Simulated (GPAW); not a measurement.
# KCl (Sylvite) (Fm-3m) in GPAW: settings compared

One crystal, KCl (Sylvite), is run at these levels: TPSS, OLYP+D3(BJ), LDA, PBE, SCAN; tasks: equation of state, band structure, dielectric tensor, one-shot levels on a semilocal density.

Everything below comes from runs of GPAW 26.7.0. Logs are shortened: lines on timing, memory, paths and dates and some standing lists are left out, and cuts for length are marked. The log counts tension as positive stress, the text compression.

**Experimental background.**

A printed reference work, monograph reports, for a bulk crystal of KCl: band gap 8.68 eV.

From a printed reference work, textbook, for a bulk crystal of KCl at 80 K: high-frequency dielectric constant 2.19.

The results are compared with them further down.

### 1 The crystal as given

Symmetry: Fm-3m, No. 225, cubic system. Conventional cell: a = 6.293 Å, b = 6.293 Å, c = 6.293 Å, α = 90.00°, β = 90.00°, γ = 90.00°. K (site symmetry m-3m) has 6 Cl at 3.15 Å as nearest neighbours. Around Cl (site symmetry m-3m) lie 6 K at 3.15 Å.

### 2 Equation of state, TPSS

The input, run.py:

```python
from ase.eos import EquationOfState
from ase.io import Trajectory, read
from ase.units import GPa
from gpaw import GPAW, PW

atoms = read('KCl.xyz')

traj = Trajectory('eos.traj', 'w')
volumes, energies = [], []
for x in [0.94, 0.96, 0.98, 1.0, 1.02, 1.04, 1.06]:
    a = atoms.copy()
    a.set_cell(atoms.cell * x**(1 / 3), scale_atoms=True)
    calc = GPAW(mode=PW(600),
                xc='MGGA_X_TPSS+MGGA_C_TPSS',
                kpts={'size': (7, 7, 7), 'gamma': True},
                occupations={'name': 'fermi-dirac', 'width': 0.05},
                nbands=16,
                convergence={'density': 1e-05, 'energy': 1e-05},
                eigensolver='davidson',
                maxiter=150,
                txt=f'eos-{x:.2f}.txt')
    a.calc = calc
    energies.append(a.get_potential_energy(force_consistent=True))
    volumes.append(a.get_volume())
    p = -a.get_stress()[:3].mean() / GPa
    calc.write(f'eos-{x:.2f}.gpw')
    traj.write(a)
    print(f'{x:.2f} {volumes[-1]:10.4f} A^3 {energies[-1]:14.6f} eV {p:9.3f} GPa', flush=True)

v0, e0, B = EquationOfState(volumes, energies, eos='birchmurnaghan').fit()
print(f'V0 = {v0:.4f} A^3, E0 = {e0:.6f} eV, B0 = {B / GPa:.2f} GPa')
```

The input, KCl.xyz:

```xyz
2
Lattice="0.0000000000 3.1464700000 3.1464700000 3.1464700000 0.0000000000 3.1464700000 3.1464700000 3.1464700000 0.0000000000" Properties=species:S:1:pos:R:3 pbc="T T T"
K      0.0000000000      0.0000000000      0.0000000000
Cl     3.1464700000      3.1464700000      3.1464700000
```

Potentials or basis: GPAW PAW data sets (gpaw-data 1.2.1), pw.

Launch:

```
$ OMP_NUM_THREADS=1 python run.py
```

Output:

```text
__  _  _
 | _ |_)|_||  |
 |__||  | ||/\| - 26.7.0

Input parameters:
  mode=PW(ecut=600.0),
  convergence={'density': 1e-05, 'energy': 1e-05},
  eigensolver=Davidson(niter=2),
  kpts=MonkhorstPack(size=(7, 7, 7), gamma=True),
  maxiter=150,
  nbands=16,
  occupations=Occupations(name='fermi-dirac', width=0.05),
  xc=XC(name='MGGA_X_TPSS+MGGA_C_TPSS')

Diagonalizing LCAO Hamiltonian
Converting LCAO to pw mode

                Cl

       K

Atoms  # Å, Bohr magnetons
|   | symbol |        x |        y |        z |    initial magnetic moments |
|---|--------|----------|----------|----------|-----------------------------|
| 0 |      K | 0.000000 | 0.000000 | 0.000000 | ( 0.0000,  0.0000,  0.0000) |
| 1 |     Cl | 3.082238 | 3.082238 | 3.082238 | ( 0.0000,  0.0000,  0.0000) |

Unit cell  # Å
| periodic |        x |        y |        z |  lengths |    angles |
|----------|----------|----------|----------|----------|-----------|
|      yes | 0.000000 | 3.082238 | 3.082238 | 4.358943 | 60.000000 |
|      yes | 3.082238 | 0.000000 | 3.082238 | 4.358943 | 60.000000 |
|      yes | 3.082238 | 3.082238 | 0.000000 | 4.358943 | 60.000000 |

Number of symmetries: 48
Symmetry operations  # r_c * U_cc + t_c -> r_c
|    | kind |            matrix            |
|----|------|------------------------------|
|  0 |  σ   |  1, 0, 0,  1, 0,-1,  1,-1, 0 |
|  1 |  C2  |  1, 0, 0,  1,-1, 0,  1, 0,-1 |
|  2 |  E   |  1, 0, 0,  0, 1, 0,  0, 0, 1 |
|  3 |  σ   |  1, 0, 0,  0, 0, 1,  0, 1, 0 |
|  4 |  C4  |  1, 0,-1,  1, 0, 0,  1,-1, 0 |
|  5 |  S6  |  1, 0,-1,  1,-1, 0,  1, 0, 0 |
|  6 |  σ   |  1, 0,-1,  0, 1,-1,  0, 0,-1 |
|  7 |  C3  |  1, 0,-1,  0, 0,-1,  0, 1,-1 |
|  8 |  S6  |  1,-1, 0,  1, 0, 0,  1, 0,-1 |
|  9 |  C4  |  1,-1, 0,  1, 0,-1,  1, 0, 0 |
| 10 |  C3  |  1,-1, 0,  0,-1, 1,  0,-1, 0 |
| 11 |  σ   |  1,-1, 0,  0,-1, 0,  0,-1, 1 |
| 12 |  σ   |  0, 1, 0,  1, 0, 0,  0, 0, 1 |
| 13 |  C4  |  0, 1, 0,  0, 1,-1, -1, 1, 0 |
| 14 |  C3  |  0, 1, 0,  0, 0, 1,  1, 0, 0 |
| 15 |  S6  |  0, 1, 0, -1, 1, 0,  0, 1,-1 |
| 16 |  C2  |  0, 1,-1,  1, 0,-1,  0, 0,-1 |
| 17 |  σ   |  0, 1,-1,  0, 1, 0, -1, 1, 0 |
| 18 |  S4  |  0, 1,-1,  0, 0,-1,  1, 0,-1 |
| 19 |  C4  |  0, 1,-1, -1, 1, 0,  0, 1, 0 |
| 20 |  C3  |  0, 0, 1,  1, 0, 0,  0, 1, 0 |
| 21 |  σ   |  0, 0, 1,  0, 1, 0,  1, 0, 0 |
| 22 |  S6  |  0, 0, 1,  0,-1, 1, -1, 0, 1 |
| 23 |  C4  |  0, 0, 1, -1, 0, 1,  0,-1, 1 |
| 24 |  S4  |  0, 0,-1,  1, 0,-1,  0, 1,-1 |
| 25 |  C3  |  0, 0,-1,  0, 1,-1,  1, 0,-1 |
| 26 |  C2  |  0, 0,-1,  0,-1, 0, -1, 0, 0 |
| 27 |  S6  |  0, 0,-1, -1, 0, 0,  0,-1, 0 |
| 28 |  S4  |  0,-1, 1,  1,-1, 0,  0,-1, 0 |
| 29 |  C4  |  0,-1, 1,  0, 0, 1, -1, 0, 1 |
| 30 |  C2  |  0,-1, 1,  0,-1, 0,  1,-1, 0 |
| 31 |  σ   |  0,-1, 1, -1, 0, 1,  0, 0, 1 |
| 32 |  C3  |  0,-1, 0,  1,-1, 0,  0,-1, 1 |
| 33 |  S6  |  0,-1, 0,  0, 0,-1, -1, 0, 0 |
| 34 |  S4  |  0,-1, 0,  0,-1, 1,  1,-1, 0 |
| 35 |  C2  |  0,-1, 0, -1, 0, 0,  0, 0,-1 |
| 36 |  C2  | -1, 1, 0,  0, 1, 0,  0, 1,-1 |
| 37 |  S6  | -1, 1, 0,  0, 1,-1,  0, 1, 0 |
| 38 |  S4  | -1, 1, 0, -1, 0, 1, -1, 0, 0 |
| 39 |  C3  | -1, 1, 0, -1, 0, 0, -1, 0, 1 |
| 40 |  S6  | -1, 0, 1,  0, 0, 1,  0,-1, 1 |
| 41 |  C2  | -1, 0, 1,  0,-1, 1,  0, 0, 1 |
| 42 |  C3  | -1, 0, 1, -1, 1, 0, -1, 0, 0 |
| 43 |  S4  | -1, 0, 1, -1, 0, 0, -1, 1, 0 |
| 44 |  C2  | -1, 0, 0,  0, 0,-1,  0,-1, 0 |
| 45 |  i   | -1, 0, 0,  0,-1, 0,  0, 0,-1 |
| 46 |  σ   | -1, 0, 0, -1, 1, 0, -1, 0, 1 |
| 47 |  C2  | -1, 0, 0, -1, 0, 1, -1, 1, 0 |

BZ-sampling:
  Number of BZ points: 343
  Number of IBZ points: 20

  Monkhorst-Pack size: [7, 7, 7]
  Monkhorst-Pack shift: [0, 0, 0]

K-points  # in reciprocal-cell coordinates
|     |                                coordinates |     weight |
|-----|--------------------------------------------|------------|
|   0 | (  0.00000000,   0.00000000,   0.00000000) | 0.00291545 |
|   1 | (  0.14285714,   0.14285714,   0.00000000) | 0.01749271 |
|   2 | (  0.14285714,   0.14285714,   0.14285714) | 0.02332362 |
|   3 | (  0.28571429,   0.14285714,   0.14285714) | 0.03498542 |
|   4 | (  0.28571429,   0.28571429,   0.00000000) | 0.01749271 |
|   5 | (  0.28571429,   0.28571429,   0.14285714) | 0.06997085 |
|   6 | (  0.28571429,   0.28571429,   0.28571429) | 0.02332362 |
|   7 | (  0.42857143,  -0.28571429,  -0.28571429) | 0.03498542 |
|   8 | (  0.42857143,   0.28571429,  -0.42857143) | 0.13994169 |
|   9 | (  0.42857143,   0.28571429,  -0.28571429) | 0.06997085 |
| ... |                                            |            |
|  19 | (  0.42857143,   0.42857143,   0.42857143) | 0.02332362 |

Plane wave coefficients: 1968
Cutoff: 600.0 eV

Spin-components: 1 (collinear spins)
Bands:           16
Projectors:      10
Spin-degeneracy: 2
Datatype:        complex128

Parallelization:
  kpt:    1
  domain: 1
  band:   1

Density:
  Valence electrons: 16.0
  Components: 1
  Grid points: [25 25 25]
  Charge: 0.0  # |e|

Potential:
  Grid points: [25 25 25]

species:
  K:
    name:    Potassium
    Z:       19.0
    valence: 9
    core:    10
    charge:  0.0  # [|e|]
    compensation charges:
      type: gauss
      rc: 0.35  # [Å]
      lmax: 2
    cutoffs:
      filter: 1.91  # [Å]
      core: 1.27  # [Å]
    projectors
    | kind |    occ | energy [eV] | rcut [Å] |
    |------|--------|-------------|----------|
    |   3s |  2.000 |     -35.338 |    1.122 |
    |   4s |  1.000 |      -2.319 |    1.122 |
    |   3p |  6.000 |     -18.813 |    1.106 |
    |    p |        |       8.398 |    1.106 |
    |    d |        |       0.000 |    0.937 |

    Using partial waves for K as LCAO basis

  Cl:
    name:    Chlorine
    Z:       17.0
    valence: 7
    core:    10
    charge:  0.0  # [|e|]
    compensation charges:
      type: gauss
      rc: 0.25  # [Å]
      lmax: 2
    cutoffs:
      filter: 1.40  # [Å]
      core: 1.49  # [Å]
    projectors
    | kind |    occ | energy [eV] | rcut [Å] |
    |------|--------|-------------|----------|
    |   3s |  2.000 |     -20.689 |    0.794 |
    |   3p |  5.000 |      -8.594 |    0.794 |
    |    s |        |       6.523 |    0.794 |
    |    p |        |      18.617 |    0.794 |
    |    d |        |       0.000 |    0.794 |

    Using partial waves for Cl as LCAO basis

Reference energy: -28937.202614  # eV

eigensolver:
  Davidson
  Converge bands: occupied
  niter=2

density mixing:
  MSR1-Mixer
  Pratt-step length: 0.05
  Maximum mixing coefficient: 0.75
  Old densities: 10
  SVD Regularization: 0.005
  Good broyden scale: 1.0
  Trust region scale: 1.0
  Backstep threshold: 4.0
  History deletion threshold: 6.0
  Fourier metric: weight=20.0, sigma=0.015

occupation numbers:
  Fermi-Dirac:
    width: 0.0500  # eV

poisson solver:
  ecut: 4800.0  # eV

xc functional:
  name: MGGA_X_TPSS+MGGA_C_TPSS with 2 nearest neighbor stencil

convergence criteria:
- Maximum integral of absolute [dens]ity change: 1e-05 electrons / valence electron
- Maximum [total energy] change in last 3 cyles: 1e-05 eV / valence electron
- Maximum integral of absolute [eigenst]ate change: 4e-08 eV^2 / valence electron
maximum number of iterations: 150

SCF iterations
|iter     | |      energy | eigst |  dens |
|---------|-|-------------|-------|-------|
|iter:   1| |-1068595.448402 | +9.76 |       |
|iter:   2| |  -16.231080 | +2.33 | +0.14 |
|iter:   3| |  -19.197112 | +0.14 | -0.87 |
|iter:   4| |  -18.783022 | -1.29 | -0.90 |
|iter:   5| |  -18.626613 | -1.71 | -1.05 |
|iter:   6| |  -18.653744 | -2.35 | -1.29 |
|iter:   7| |  -18.752996 | -2.73 | -1.43 |
|iter:   8| |  -18.782874 | -3.30 | -1.79 |
|iter:   9| |  -18.787397 | -4.14 | -1.98 |
|iter:  10| |  -18.792986 | -3.83 | -2.04 |
|iter:  11| |  -18.794468 | -4.72 | -2.15 |
|iter:  12| |  -18.803060 | -3.29 | -2.19 |
|iter:  13| |  -18.807479 | -3.33 | -2.60 |
|iter:  14| |  -18.807694 | -4.76 | -3.28 |
|iter:  15| |  -18.807776 | -4.97 | -3.58 |
|iter:  16| |  -18.807777c| -6.91 | -4.24 |
|iter:  17| |  -18.807778c| -7.08 | -4.83 |
|iter:  18| |  -18.807778c| -7.90c| -5.16c|

Converged in 18 steps
Energy contributions relative to reference atoms: (reference = -28937.202614)

Energy contributions:
  Kinetic:           3.195304
  Coulomb:          -1.929175
  Zero:             -0.693754
  External:          0.000000
  Xc:              -19.380153
  Entropy:          -0.000000
  Spinorbit:         0.000000
  ----------------------------
  Free energy:     -18.807778
  Extrapolated:    -18.807778

dipole moment: (-22.471252, -22.471252, -22.471252)  # |e|*Ang

Fermi level: 0.914
Eigenvalues  # (at kpt = [0.000, 0.000, 0.000])
| band index |      eig [eV] | occ [0-2] |
|------------|---------------|-----------|
|          0 |       -27.618 |     2.000 |
|          1 |       -12.555 |     2.000 |
|          2 |       -10.728 |     2.000 |
|          3 |       -10.728 |     2.000 |
|          4 |       -10.728 |     2.000 |
|          5 |        -0.102 |     2.000 |
|          6 |        -0.102 |     2.000 |
|          7 |        -0.102 |     2.000 |
|          8 |         5.806 |     0.000 |
|          9 |         8.668 |     0.000 |
|         10 |         8.668 |     0.000 |
|         11 |         8.668 |     0.000 |
|         12 |         9.493 |     0.000 |
|         13 |         9.493 |     0.000 |
|         14 |        13.583 |     0.000 |
|         15 |        16.557 |     0.000 |

Gap: 5.908 eV
Transition (v -> c):
  (s=0, k=0, n=7, [0.00, 0.00, 0.00]) -> (s=0, k=0, n=8, [0.00, 0.00, 0.00])
No difference between direct/indirect transitions

Stress tensor  # eV/Ang^3
|         x |         y |         z |
|-----------|-----------|-----------|
| -0.013831 |  0.000000 |  0.000000 |
|  0.000000 | -0.013831 | -0.000000 |
|  0.000000 | -0.000000 | -0.013831 |

# Writing to eos-0.94.gpw (mode='')
```

Wall time 6.2 min (1 thread of Intel Xeon 6975P-C (Granite Rapids), shared host); peak memory 0.62 GiB.

Results:

```
Equilibrium volume : 32.95 Å³/atom (rough: see the caveat)
Bulk modulus       : 16.1 GPa (rough)
```

Energy against volume, from the lowest point:
```csv
volume (Å³/atom),energy (meV/atom)
29.282,24.36
29.905,16.25
30.528,10.06
31.151,5.26
31.774,2.22
32.397,0.52
33.020,0.00
```

Caveat: the minimum lies near or beyond the end of the volumes run; the PAW data sets were made with another functional, which shifts forces and pressure a little.

### 3 Equation of state, OLYP+D3(BJ)

run.py, as its differences from that of step 2:

```diff
@@ -1 +1,4 @@
+import spglib
+from ase import Atoms
+from ase.calculators.mixing import SumCalculator
 from ase.eos import EquationOfState
@@ -3,5 +6,11 @@
 from ase.units import GPa
-from gpaw import GPAW, PW
+from dftd3.ase import DFTD3
+from gpaw import GPAW, PW, setup_paths
 
-atoms = read('KCl.xyz')
+setup_paths.insert(0, '.')
+
+atoms = read('KCl.cif')
+cell, positions, numbers = spglib.find_primitive(
+    (atoms.cell[:], atoms.get_scaled_positions(), atoms.numbers), symprec=1e-4)
+atoms = Atoms(numbers, cell=cell, scaled_positions=positions, pbc=True)
 
@@ -13,3 +22,3 @@
     calc = GPAW(mode=PW(600),
-                xc='MGGA_X_TPSS+MGGA_C_TPSS',
+                xc='GGA_X_OPTX+GGA_C_LYP',
                 kpts={'size': (7, 7, 7), 'gamma': True},
@@ -21,4 +30,4 @@
                 txt=f'eos-{x:.2f}.txt')
-    a.calc = calc
-    energies.append(a.get_potential_energy(force_consistent=True))
+    a.calc = SumCalculator([calc, DFTD3(method='olyp', damping='d3bj')])
+    energies.append(a.get_potential_energy())
     volumes.append(a.get_volume())
```

The input, KCl.cif:

```cif
data_KCl
_cell_length_a 6.29294000
_cell_length_b 6.29294000
_cell_length_c 6.29294000
_cell_angle_alpha 90.00000000
_cell_angle_beta 90.00000000
_cell_angle_gamma 90.00000000
_space_group_name_H-M_alt 'Fm-3m'
_space_group_name_Hall '-F 4 2 3'
_space_group_IT_number 225
loop_
_space_group_symop_operation_xyz
'x,y,z'
'-x,-y,-z'
'-y,x,z'
'y,-x,-z'
'-x,-y,z'
'x,y,-z'
'y,-x,z'
'-y,x,-z'
'x,-y,-z'
'-x,y,z'
'-y,-x,-z'
'y,x,z'
'-x,y,-z'
'x,-y,z'
'y,x,-z'
'-y,-x,z'
'z,x,y'
'-z,-x,-y'
'z,-y,x'
'-z,y,-x'
'z,-x,-y'
'-z,x,y'
'z,y,-x'
'-z,-y,x'
'-z,x,-y'
'z,-x,y'
'-z,-y,-x'
'z,y,x'
'-z,-x,y'
'z,x,-y'
'-z,y,x'
'z,-y,-x'
'y,z,x'
'-y,-z,-x'
'x,z,-y'
'-x,-z,y'
'-y,z,-x'
'y,-z,x'
'-x,z,y'
'x,-z,-y'
'-y,-z,x'
'y,z,-x'
'-x,-z,-y'
'x,z,y'
'y,-z,-x'
'-y,z,x'
'x,-z,y'
'-x,z,-y'
'x,y+1/2,z+1/2'
'-x,-y+1/2,-z+1/2'
'-y,x+1/2,z+1/2'
'y,-x+1/2,-z+1/2'
[... 63 lines left out ...]
'-z+1/2,y,-x+1/2'
'z+1/2,-x,-y+1/2'
'-z+1/2,x,y+1/2'
'z+1/2,y,-x+1/2'
'-z+1/2,-y,x+1/2'
'-z+1/2,x,-y+1/2'
'z+1/2,-x,y+1/2'
'-z+1/2,-y,-x+1/2'
'z+1/2,y,x+1/2'
'-z+1/2,-x,y+1/2'
'z+1/2,x,-y+1/2'
'-z+1/2,y,x+1/2'
'z+1/2,-y,-x+1/2'
'y+1/2,z,x+1/2'
'-y+1/2,-z,-x+1/2'
'x+1/2,z,-y+1/2'
'-x+1/2,-z,y+1/2'
'-y+1/2,z,-x+1/2'
'y+1/2,-z,x+1/2'
'-x+1/2,z,y+1/2'
'x+1/2,-z,-y+1/2'
'-y+1/2,-z,x+1/2'
'y+1/2,z,-x+1/2'
'-x+1/2,-z,-y+1/2'
'x+1/2,z,y+1/2'
'y+1/2,-z,-x+1/2'
'-y+1/2,z,x+1/2'
'x+1/2,-z,y+1/2'
'-x+1/2,z,-y+1/2'
'x+1/2,y+1/2,z'
'-x+1/2,-y+1/2,-z'
'-y+1/2,x+1/2,z'
'y+1/2,-x+1/2,-z'
'-x+1/2,-y+1/2,z'
'x+1/2,y+1/2,-z'
'y+1/2,-x+1/2,z'
'-y+1/2,x+1/2,-z'
'x+1/2,-y+1/2,-z'
'-x+1/2,y+1/2,z'
'-y+1/2,-x+1/2,-z'
'y+1/2,x+1/2,z'
'-x+1/2,y+1/2,-z'
'x+1/2,-y+1/2,z'
'y+1/2,x+1/2,-z'
'-y+1/2,-x+1/2,z'
'z+1/2,x+1/2,y'
'-z+1/2,-x+1/2,-y'
'z+1/2,-y+1/2,x'
'-z+1/2,y+1/2,-x'
'z+1/2,-x+1/2,-y'
'-z+1/2,x+1/2,y'
'z+1/2,y+1/2,-x'
'-z+1/2,-y+1/2,x'
'-z+1/2,x+1/2,-y'
'z+1/2,-x+1/2,y'
'-z+1/2,-y+1/2,-x'
'z+1/2,y+1/2,x'
'-z+1/2,-x+1/2,y'
'z+1/2,x+1/2,-y'
'-z+1/2,y+1/2,x'
'z+1/2,-y+1/2,-x'
'y+1/2,z+1/2,x'
'-y+1/2,-z+1/2,-x'
'x+1/2,z+1/2,-y'
'-x+1/2,-z+1/2,y'
'-y+1/2,z+1/2,-x'
'y+1/2,-z+1/2,x'
'-x+1/2,z+1/2,y'
'x+1/2,-z+1/2,-y'
'-y+1/2,-z+1/2,x'
'y+1/2,z+1/2,-x'
'-x+1/2,-z+1/2,-y'
'x+1/2,z+1/2,y'
'y+1/2,-z+1/2,-x'
'-y+1/2,z+1/2,x'
'x+1/2,-z+1/2,y'
'-x+1/2,z+1/2,-y'
loop_
_atom_site_label
_atom_site_type_symbol
_atom_site_symmetry_multiplicity
_atom_site_Wyckoff_symbol
_atom_site_fract_x
_atom_site_fract_y
_atom_site_fract_z
_atom_site_occupancy
K1 K 4 a 0.0000000000 0.0000000000 0.0000000000 1
Cl1 Cl 4 b 0.5000000000 0.0000000000 0.0000000000 1
```

Potentials or basis: PAW data sets generated in the run's folder for this functional, pw.

Launch:

```
$ gpaw-setup -f GGA_X_OPTX+GGA_C_LYP Cl K
$ OMP_NUM_THREADS=1 python run.py
```

It took 65 s on 1 thread of Intel Xeon 6975P-C (Granite Rapids), shared host; peak memory 0.25 GiB.

It converged, with:

```
Equilibrium volume                      : 32.42 Å³/atom
Bulk modulus                            : 14.2 GPa
Pressure derivative of the bulk modulus : 6.6 (rough: it moves with the points fitted)
```

Energy against volume, from the lowest point:
```
volume (Å³/atom)  energy (meV/atom)
          29.282              17.43
          29.905              10.64
          30.528               5.65
          31.151               2.57
          31.774               0.63
          32.397               0.00
          33.020               0.55
```

(Continued in part 2 of 2.)
